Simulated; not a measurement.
# ZrPRu (P-62m): notebook, part 2 of 2

### 4 Relaxation of cell and atoms, PBEsol+U

input.yaml

```yaml
crystal:
  lattice:
    - [6.4543810399, 0.0, 0.0]
    - [-3.22719052, 5.5896579463, 0.0]
    - [0.0, 0.0, 3.80104855]
  atoms:
    - { symbol: Ru, position: [0.0, 0.24439269, 0.5] }
    - { symbol: Ru, position: [0.24439269, 0.0, 0.5] }
    - { symbol: Ru, position: [0.75560731, 0.75560731, 0.5] }
    - { symbol: Zr, position: [0.0, 0.58407478, 0.0] }
    - { symbol: Zr, position: [0.58407478, 0.0, 0.0] }
    - { symbol: Zr, position: [0.41592522, 0.41592522, 0.0] }
    - { symbol: P, position: [0.0, 0.0, 0.0] }
    - { symbol: P, position: [0.3333333333, 0.6666666667, 0.5] }
    - { symbol: P, position: [0.6666666667, 0.3333333333, 0.5] }
hamiltonian:
  xc: pbesol
  pseudopotentials: { kind: paw }
  hubbard:
    sites:
      - { species: Ru, l: d, u_eff: 5.0 }
      - { species: Zr, l: d, u_eff: 5.0 }
kpoints:
  mp_grid: { grid: [5, 5, 7] }
scf:
  occupations: { method: fermi_dirac, width: 0.05 }
output:
  forces: true
  stress: true
  eigenvalues: true
relax:
  f_tol: 0.01
  max_steps: 40
  cell: { stress_tol: 0.05 }
```

Potentials or basis: built-in PAW.

Launch:

```console
$ dft run input.yaml --threads 4 --pin off --max-ram 11264MiB --backend cpu --events-out ev --progress --plain --runs-dir out
```

The log of the run:

```text
Warning: RAYON_NUM_THREADS=4 ignored (pool sized by the plan → 4); use --threads N
Ru: projections on atomic orbitals take those of the free atom [Ar 3d10] 4s2 4p6 4d7 5s1, of charge +0.00 (hamiltonian.pseudopotentials.projection_atoms); the dataset's partial waves leave at most 8.1e-6 of an orbital's norm unspanned inside its sphere
Zr: projections on atomic orbitals take those of the free atom [Ar 3d10] 4s2 4p6 4d2 5s2, of charge +0.00 (hamiltonian.pseudopotentials.projection_atoms); the dataset's partial waves leave at most 4.4e-6 of an orbital's norm unspanned inside its sphere
P: projections on atomic orbitals take those of the free atom [Ne] 3s2 3p3, of charge +0.00 (hamiltonian.pseudopotentials.projection_atoms); the dataset's partial waves leave at most 1.0e-7 of an orbital's norm unspanned inside its sphere
Engine: dft, aarch64-unknown-linux-gnu
Pseudopotentials: kind: paw
Pseudopotential: Ru, paw, valence charge 16, recommended cutoff 420 eV (normal), Ru.paw
Pseudopotential: Zr, paw, valence charge 12, recommended cutoff 420 eV (normal), Zr.paw
Pseudopotential: P, paw, valence charge 5, recommended cutoff 420 eV (normal), P.paw
Functional definition: PBEsol
  exchange = pbesol_x
  correlation = pbesol_c
Crystal: 9 atoms, lattice volume = 137.133 Å³
[... 130 lines left out ...]
  k-point 0: bands = ["-53.2446", "-53.2100", "-53.2100", "-32.0072", "-31.9597", "-31.9597", "-23.7328", "-23.5298", "-23.5298", "-23.3845", "-23.3845", "-23.3451", "-23.1458", "-23.1008", "-23.1008", "-10.3427", "-10.1461", "-10.1461", "-10.0641", "-10.0095", "-10.0095", "-9.9477", "-9.8559", "-9.8559", "5.2289", "6.6002", "7.0274", "11.9029", "11.9029", "11.9053", "12.4973", "12.4973", "12.9076", "13.0979", "13.8645", "13.8645", "14.2622", "14.2622", "14.5343", "14.5343", "14.7499", "15.3158", "15.3158", "15.4762", "15.9856", "15.9856", "17.2168", "17.5842", "18.3055", "18.3055", "18.8740", "19.0625", "19.0625", "19.3291", "19.4108", "19.4108", "20.5767", "20.6000", "20.6000", "20.7691"]
  k-point 1: bands = ["-53.2453", "-53.2091", "-53.2091", "-32.0064", "-31.9608", "-31.9608", "-23.7324", "-23.5309", "-23.5309", "-23.3839", "-23.3839", "-23.3435", "-23.1466", "-23.1037", "-23.1037", "-10.3398", "-10.1431", "-10.1431", "-10.0888", "-10.0259", "-10.0259", "-9.9489", "-9.8547", "-9.8547", "5.4114", "6.6318", "6.9835", "11.8862", "12.0587", "12.0587", "12.6255", "12.6255", "12.9222", "12.9657", "13.6474", "13.6474", "14.2610", "14.2610", "14.4284", "14.4284", "14.5092", "15.2247", "15.3115", "15.3115", "16.3904", "16.3904", "17.3212", "17.6487", "18.1641", "18.1641", "18.9401", "18.9735", "18.9735", "19.5042", "19.5536", "19.5536", "20.0409", "20.3607", "20.3607", "20.9468"]
  k-point 2: bands = ["-53.2469", "-53.2072", "-53.2072", "-32.0019", "-31.9626", "-31.9626", "-23.7314", "-23.5334", "-23.5334", "-23.3826", "-23.3826", "-23.3402", "-23.1486", "-23.1101", "-23.1101", "-10.3340", "-10.1455", "-10.1366", "-10.1366", "-10.0632", "-10.0632", "-9.9517", "-9.8520", "-9.8520", "5.8818", "6.6914", "6.8698", "11.7847", "12.2829", "12.4060", "12.4060", "12.7864", "12.7864", "13.1312", "13.2608", "13.2608", "14.2877", "14.3017", "14.3017", "14.6680", "14.6680", "15.2058", "15.4108", "15.4108", "16.6556", "16.6556", "16.8901", "17.5565", "17.6790", "17.6790", "18.9983", "19.2315", "19.2545", "19.2545", "19.5902", "19.5902", "19.9823", "19.9823", "20.2380", "21.6819"]
  k-point 19: bands = ["-53.2394", "-53.2082", "-53.2070", "-31.9910", "-31.9826", "-31.9606", "-23.7307", "-23.5315", "-23.5291", "-23.3884", "-23.3851", "-23.3383", "-23.1586", "-23.1129", "-23.1112", "-10.2188", "-10.1479", "-10.1395", "-10.1280", "-10.1025", "-10.0619", "-9.9721", "-9.9608", "-9.8903", "6.5009", "6.7139", "6.7251", "11.1365", "11.6497", "11.8229", "12.5472", "12.9377", "13.0468", "13.2493", "13.5891", "13.5893", "14.5763", "14.8226", "15.0526", "15.0731", "15.1733", "15.4111", "15.5195", "15.7658", "15.9194", "15.9963", "16.2046", "16.2250", "16.8730", "16.8817", "18.9607", "19.4162", "19.9964", "20.1883", "20.2356", "20.5271", "20.5468", "20.9639", "20.9654", "21.3962"]
Occupation matrices written to <dir>
--- Relaxed structure (5 steps of the walk, 5 accepted, 1 SCFs on fresh bases) ---
  F+E_penalty+E_count = -32037.30137694 eV   max|allowed force component| = 2.260e-3 eV/Å   (the final SCF, on the basis selected at the relaxed cell)
  cell:  # Å, volume = 137.3255 Å³
    - [6.418519207368596, 2.8707325914231854e-11, 1.0043908817178743e-34]
    - [-3.209259603709159, 5.55860068824521, -3.7172123802834536e-35]
    - [5.914956803711112e-35, 8.872435205566669e-36, 3.8490262353928175]
  atoms:
    - { symbol: Ru, position: [-5.0067678240733304e-36, 0.24931904508045458, 0.49999999999999994] }
    - { symbol: Ru, position: [0.24931904508045458, -2.723022951859547e-19, 0.49999999999999994] }
    - { symbol: Ru, position: [0.7506809549195455, 0.7506809549195451, 0.49999999999999994] }
    - { symbol: Zr, position: [-5.551115123125783e-17, 0.5804448338795176, 6.681911775230489e-52] }
    - { symbol: Zr, position: [0.5804448338795178, -1.3456412444350873e-19, -2.6727647100921956e-51] }
    - { symbol: Zr, position: [0.41955516612048205, 0.41955516612048194, -1.3363823550460978e-51] }
    - { symbol: P, position: [-1.0334530339301502e-19, -2.1928905153580005e-19, 2.173362978918411e-70] }
    - { symbol: P, position: [0.3333333333333332, 0.6666666666666665, 0.49999999999999994] }
    - { symbol: P, position: [0.6666666666666666, 0.33333333333333315, 0.49999999999999994] }
```

occupation_matrices:

```text
# The occupation matrices of the corrected shells as a run of the program 0.0.0 ended. An entry of
# hamiltonian.hubbard.sites starts from them by `starting_ns: <path of this file>`, where that key's refused
# combinations let it.
# Free energy -32037.301377 eV.
# projection_atom_Ru: [Ar 3d10] 4s2 4p6 4d7 5s1
[... 63 lines left out ...]
      - [8.379662659293088e-13, 0.0, -4.2351647362715017e-20, 4.2134495220093326e-13, 0.2661267785232213]
  site5_d:
    matrix:
      - [0.21148092514583566, 1.0842021724855044e-19, 0.0, -0.04684021881597108, 0.08112963882522972]
      - [1.0842021724855044e-19, 0.29071865798240565, 0.06559767481583087, 0.0, 1.8973538018496328e-19]
      - [0.0, 0.06559767481583087, 0.36646432841023746, 3.5236570605778894e-19, 2.168404344971009e-19]
      - [-0.04684021881597108, 0.0, 2.981555974335137e-19, 0.277903078089422, -0.02039714917338952]
      - [0.08112963882522972, 1.8973538018496328e-19, 2.168404344971009e-19, -0.020397149173389507, 0.30145567722036365]
```

Wall time 30 s (4 threads of Arm Neoverse V2, shared host); peak memory 0.66 GiB.

Results:

```yaml
Free_energy: -32037.3014 eV
Relaxed_volume: 15.26 Å³/atom
Relaxed_cell: a = 6.419 Å, b = 6.419 Å, c = 3.849 Å, α = 90.00°, β = 90.00°, γ = 120.00°
Space_group_after_relaxing_to_0.05_Å: P-62m (No. 189)
Energy_gained_by_relaxing: 5.5 meV/atom
Ionic_steps: 6
Pressure_after_relaxing: 0.0 GPa
Band_gap_on_the_k_mesh: none (metal or under the smearing width)
```

Forces in eV/Å, atoms in the order of the input:
```
Ru   0.001 -0.002  0.000
Ru  -0.002  0.000  0.000
Ru   0.001  0.002  0.000
Zr   0.000  0.000  0.000
Zr   0.000  0.000  0.000
Zr   0.000  0.000  0.000
P    0.000  0.000  0.000
P    0.000  0.000  0.000
P    0.000  0.000  0.000
```

Step by step:
```tsv
step	energy change (eV)	largest force (eV/Å)	volume (Å³)
1	0.0000	0.6217	137.13
2	-0.0398	0.2123	137.26
3	-0.0491	0.0242	137.27
4	-0.0492	0.0055	137.36
5	-0.0492	0.0022	137.33
6	-0.0492	0.0023	137.33
```

Final structure:
```xyz
9
Lattice="6.4185 0.0000 0.0000 -3.2093 5.5586 0.0000 0.0000 0.0000 3.8490" Properties=species:S:1:pos:R:3 pbc="T T T"
Ru   -0.8001    1.3859    1.9245
Ru    1.6003    0.0000    1.9245
Ru    2.4091    4.1727    1.9245
Zr   -1.8628    3.2265    0.0000
Zr    3.7256    0.0000    0.0000
Zr    1.3465    2.3321    0.0000
P     0.0000    0.0000    0.0000
P     0.0000    3.7057    1.9245
P     3.2093    1.8529    1.9245
```

Levels at points of the mesh, in eV from the Fermi level:
```csv
k point,band 46,band 47,band 48,band 49,band 50,band 51,band 52,band 53,band 54,band 55
"(0.00, 0.00, 0.00)",-2.04,-0.81,-0.44,0.28,0.28,0.85,1.04,1.04,1.31,1.39
```

Eigenvalues of the final occupation matrices:
| site | spin | trace | eigenvalues |
| --- | --- | --- | --- |
| site 1 | 1 | 3.84 | 0.59 0.78 0.81 0.83 0.83 |
| site 2 | 1 | 3.84 | 0.59 0.78 0.81 0.83 0.83 |
| site 3 | 1 | 3.84 | 0.59 0.78 0.81 0.83 0.83 |
| site 4 | 1 | 1.45 | 0.16 0.25 0.27 0.37 0.40 |
| site 5 | 1 | 1.45 | 0.16 0.25 0.27 0.37 0.40 |
| site 6 | 1 | 1.45 | 0.16 0.25 0.27 0.37 0.40 |

Caveat: the plane-wave basis is chosen anew once the cell has moved, so the energies of steps on either side of that aren't comparable; U without spin polarisation on a metal has little footing; the PAW data sets come from PBE, with cores solved anew for the run's functional, which leaves a small shift of forces and pressure; the U is typed as a test and isn't derived for this compound.

### 5 Summary

```tsv
U	gap on the mesh (eV)	pressure (GPa)	relaxed volume (Å³/atom)
Ru d U = 3 eV, Zr d U = 3 eV	none	0.0	15.08
Ru d U = 4 eV, Zr d U = 4 eV	none	0.0	15.16
Ru d U = 5 eV, Zr d U = 5 eV	none	0.0	15.26
```

Alike in all rows: task relaxation of cell and atoms; level PBEsol+U; potentials or basis built-in PAW; no spin polarisation; cell relaxed; k mesh 5 × 5 × 7; cutoff (eV) 420; smearing fermi-dirac 0.05 eV.

Caveats: the plane-wave basis is chosen anew once the cell has moved, so the energies of steps on either side of that aren't comparable; U without spin polarisation on a metal has little footing; the PAW data sets come from PBE, with cores solved anew for the run's functional, which leaves a small shift of forces and pressure; the U is typed as a test and isn't derived for this compound.

Total energies depend on the potentials used, so only differences within one code and one set of settings carry meaning.
